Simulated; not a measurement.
A 4-atom cell of ScF₃ from a published structure, relaxed with r2SCAN, was run in a PAW code under altered settings. All numbers are computed, without spin polarisation but where a row says otherwise.

```yaml
crystal:
  lattice:
    - [4.02976, 0.00000, 0.00000]
    - [0.00000, 4.02976, 0.00000]
    - [0.00000, 0.00000, 4.02976]
  atoms:
    - { symbol: Sc, position: [0.00000, 0.00000, 0.00000] }
    - { symbol: F, position: [0.50000, 0.00000, 0.00000] }
    - { symbol: F, position: [0.00000, 0.50000, 0.00000] }
    - { symbol: F, position: [0.00000, 0.00000, 0.50000] }
```

The base run's other keys:
```yaml
kpoints:
  mp_grid: { grid: [4, 4, 4] }
hamiltonian:
  xc: hse06
scf:
  occupations: { method: fixed }
  n_extra_bands: 5
```

It takes 12 iterations with 1309 plane waves at 420 eV and 10 k points, and leaves a mean stress of +0.32 GPa. The gap over this mesh is 8.799 eV.

Outcomes, with energy and stress as changes against the base:
```tsv
setting	outcome	ΔF (meV/atom)	Δ mean stress (GPa)	gap on the mesh (eV)	iterations
hamiltonian.xc: pbe0	converged	–	0.0	9.593	12
PBE hybrid, exx coeff 1.0, omega 0.3 1/Å	converged	–	-4.6	15.392	22
scf.occupations: gaussian 0.05	converged	0.0	0.0	8.799	12
basis.xc_grid: 3	converged	0.0	0.0	8.799	12
```
A dash marks a value that wasn't obtained or can't be compared. Stress is positive in compression.

- hamiltonian.xc: pbe0. The mean stress moves by 0.0 GPa and the gap on the mesh by +0.795 eV (to 9.593). It's another functional on the same cell, so totals aren't comparable.
- PBE hybrid, exx coeff 1.0, omega 0.3 1/Å. That is 100 % exact exchange, screened with ω = 0.3 1/Å, against HSE06's 25 % screened at 0.208 1/Å. The mean stress moves by -4.6 GPa and the gap on the mesh by +6.593 eV (to 15.392). Totals of different functionals aren't comparable.

Within 1 meV an atom, 0.1 GPa and 0.005 eV of the base stay: scf.occupations: gaussian 0.05; basis.xc_grid: 3.

The stress of a hybrid is loosely converged in these runs.

The meshes of the hybrids are coarse, so their gaps aren't converged to the digits shown.

Time and hardware: 5 timed runs behind this (inputs of 4 atoms) took 8.3 to 12 s of wall time each (median 8.5 s), on 4 threads (processor not recorded). Among them: HSE06 single point, 8.5 s. Launch command: `dft run input.yaml --threads 4 --pin off --max-ram 3686MiB --backend cpu --events-out ev --progress --plain --runs-dir out`. The program was a development build.
